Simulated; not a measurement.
# Where the states of Te2Au lie

```
Te Au
1.0
     3.62209   -2.10455    0.00000
     3.62209    2.10455    0.00000
    -0.01077    0.00000    5.19449
Te Au
2 1
Cartesian
  2.3054 0.0000 1.5018
  4.9280 0.0000 3.6927
  0.0000 0.0000 0.0000
```

The cell is the one relaxed in the Materials Project (mp-567525), not relaxed further here; entries there can be hypothetical.

Spin–orbit coupling is left out, though it moves levels of the heavy atoms by tenths of an eV or more.

Computed with DFT, LDA, all-electron LAPW, scalar-relativistic.

Numerical set-up: a Γ-centred 10×10×7 k mesh, Fermi–Dirac smearing of 0.03 eV, basis error target 0.5 meV/atom, no spin polarisation.

Task: Where is the centre of the filled Au 5d states between -14 eV and the top of the filled states?

Result: -4.59 eV from the Fermi level.

Task: Tabulate the density of states.

Result: States per eV and cell, averaged over 0.4 eV, from -5.8 to 3.6 eV, with energies (bin centres) from the Fermi level; empty bins are left out. The partial columns, the largest 4 alone, are projections on Löwdin-orthogonalised atomic shells (those that the program's projection atoms carry: the occupied ones and, for some elements, an empty d or f shell; other empty shells have no column), summed over atoms of an element. Weights on diffuse s and p shells depend on that basis and aren't pure angular character.
```csv
E (eV),total,Te 5p,Au 5d,Au 6s,Te 5s
-5.7,4.61,2.01,2.35,0.17,0.05
-5.3,5.24,1.57,3.43,0.12,0.09
-4.9,3.33,0.73,2.36,0.10,0.11
-4.5,8.31,0.81,7.16,0.15,0.15
-4.1,4.69,0.57,3.68,0.32,0.10
-3.7,1.88,0.69,0.92,0.16,0.09
-3.3,1.85,1.12,0.59,0.06,0.05
-2.9,2.07,1.46,0.48,0.04,0.05
-2.5,2.32,1.74,0.42,0.04,0.06
-2.1,2.33,1.81,0.34,0.04,0.08
-1.7,2.08,1.65,0.25,0.04,0.07
-1.3,1.81,1.44,0.21,0.04,0.06
-0.9,1.16,0.89,0.15,0.03,0.04
-0.5,1.45,1.10,0.19,0.05,0.05
-0.1,1.56,1.21,0.20,0.04,0.04
0.3,1.58,1.23,0.19,0.04,0.04
0.7,1.92,1.52,0.21,0.06,0.04
1.1,1.81,1.47,0.19,0.04,0.03
1.5,1.47,1.23,0.15,0.02,0.01
1.9,0.52,0.42,0.05,0.03,0.00
2.3,0.26,0.10,0.00,0.11,0.01
2.7,0.73,0.29,0.01,0.29,0.02
3.1,1.63,0.66,0.03,0.58,0.04
3.5,1.71,0.68,0.02,0.56,0.04
```

The run behind this (3 atoms in its input) took 2.2 min (wall time) on one thread (processor not recorded). The program was a development build.
